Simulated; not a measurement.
## MgTe (P6_3/mmc), two-dimensional strain map

The calculation used an electronic-structure code, DFT LDA, scalar-relativistic, plane waves, PAW. Cutoff 420 eV, Γ-centred 9×9×4 k-points, Gaussian smearing of 0.05 eV. Spin–orbit coupling is left out, which matters for the heavy elements here. No spin polarisation. Energies are free energies at this smearing, counted from the undisturbed cell; pressure is positive in compression.

Zero of the scan (relaxed at this level; this form isn't the usual structure):

```yaml
crystal:
  lattice:
    - [4.13656, 0.00000, 0.00000]
    - [-2.06828, 3.58236, 0.00000]
    - [0.00000, 0.00000, 6.74435]
  atoms:
    - { symbol: Mg, position: [0.00000, 0.00000, 0.50000] }
    - { symbol: Mg, position: [0.00000, 0.00000, 0.00000] }
    - { symbol: Te, position: [0.33333, 0.66667, 0.25000] }
    - { symbol: Te, position: [0.66667, 0.33333, 0.75000] }
```

The cell is strained by p along both x and y and by q along z, fractional coordinates fixed. Points are written (p, q).

Energy above the undisturbed cell in meV/atom (a dash: not computed):

| p \ q | -0.080 | -0.040 | 0.000 | 0.040 | 0.080 |
| --- | --- | --- | --- | --- | --- |
| -0.080 | 311.8 | 213.1 | 155.0 | 131.3 | 136.8 |
| -0.040 | 135.4 | 67.8 | 35.0 | 31.6 | 53.5 |
| 0.000 | – | – | 0.0 | – | – |

Pressure in GPa:

| p \ q | -0.080 | -0.040 | 0.000 | 0.040 | 0.080 |
| --- | --- | --- | --- | --- | --- |
| -0.080 | 22.5 | 17.0 | 12.5 | 8.8 | 5.8 |
| -0.040 | 12.5 | 8.4 | 5.1 | 2.4 | 0.2 |
| 0.000 | – | – | 0.0 | – | – |

Gap on the k-mesh in eV:

```csv
p \ q,-0.080,-0.040,0.000,0.040,0.080
-0.080,0.66,0.61,0.36,0.12,0.00
-0.040,0.44,0.74,0.67,0.44,0.22
0.000,–,–,0.77,–,–
```

Where the gap reads zero the k-mesh, chosen for the insulator, is on the coarse side.

Run times: 11 of the runs behind this (LDA single point; inputs of 4 atoms) took 4.4 to 5.4 s of wall time each (median 4.7 s), on one thread (processor not recorded). The program was a development build.
